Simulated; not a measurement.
**NbN: energy along a strain**

NbN, P6_3/mmc, a = 2.983 Å, c = 5.569 Å. This isn't the usual stable structure of the compound. The program: PBE, PAW, 420 eV, Γ-centred 18×18×10 mesh on 4 atoms, Gaussian smearing 0.15 eV; no spin polarisation. Cell vectors (Å): 2.983 0.000 0.000; -1.492 2.584 0.000; 0.000 0.000 5.569. The cell is strained by x per cent times the pattern (0 0 0 1 0 0) in the order xx yy zz yz xz xy (engineering shears), with fractional coordinates held. y is the free energy over the start, V0 = 10.731 Å³/atom. Symmetry makes y even in x. Points with a strain past 8.5 % were computed too (2) and aren't used here.

| x (%) | y (meV/atom) |
| --- | --- |
| -5.00 | 16.13 |
| 0.00 | 0.00 |
| 1.25 | 1.01 |
| 2.50 | 4.04 |
| 3.75 | 9.08 |
| 6.25 | 25.17 |
| 7.50 | ? |

Problem. Fit y = c2 x² + c4 x⁴ to the other rows, get the stiffness along the pattern, and predict the missing energy.

Solution. Least squares on the rows shown. y = 0.64660 x² − 5.7387×10⁻⁵ x⁴. The clamped-ion stiffness p·C·p = 2 × 6.466 eV × 160.2 / 10.731 Å³ = 193 GPa, which is C44 in these axes. At x = 7.50 the fit asked for gives 36.19 meV/atom. The run gave 36.20 meV/atom, so the fit is 0.01 meV/atom too low, a small miss on the scale of the series.

Cost: 9 runs of about 1.5 core-minutes in all, on AMD EPYC 9R45 (Zen 5) (shared hosts).